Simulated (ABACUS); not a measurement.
TaC: equation of state with PBE

The system is TaC.

```
Ta C
1.0
     0.00000    2.22300    2.22300
     2.22300    0.00000    2.22300
     2.22300    2.22300    0.00000
Ta C
1 1
Direct
  0.00000 0.00000 0.00000
  0.50000 0.50000 0.50000
```

```yaml
Program: ABACUS 3.10.1
Task: equation of state
Functional: PBE
Potentials_or_basis: SPMS ONCV 1.0 PBE
Cutoff: 1361 eV
Density_cutoff: 5442 eV
Basis: TZDP LCAO (the cutoffs set its grid)
k_mesh: 9 × 9 × 9
Occupations: fermi-dirac, width 0.05 eV
Spin: no spin polarisation
```

| Item | Value |
| --- | --- |
| Equilibrium volume | 11.21 Å³/atom |
| Bulk modulus | 323 GPa |
| Pressure derivative of the bulk modulus | 4.3 (rough: it moves with the points fitted) |

Energy against volume, from the lowest point:
```tsv
volume (Å³/atom)	energy (meV/atom)
10.326	81.64
10.766	19.30
11.205	0.00
11.645	15.66
```

All runs of the series together: 37 s on 4 threads of Intel(R) Xeon(R) Platinum 8488C (Sapphire Rapids), on a shared host.

Caveat: the atomic orbitals were generated for these runs and aren't a published set; the basis of atomic orbitals isn't converged, which shifts pressures, moduli and gaps. PBE usually gives volumes a little too large and moduli too small.
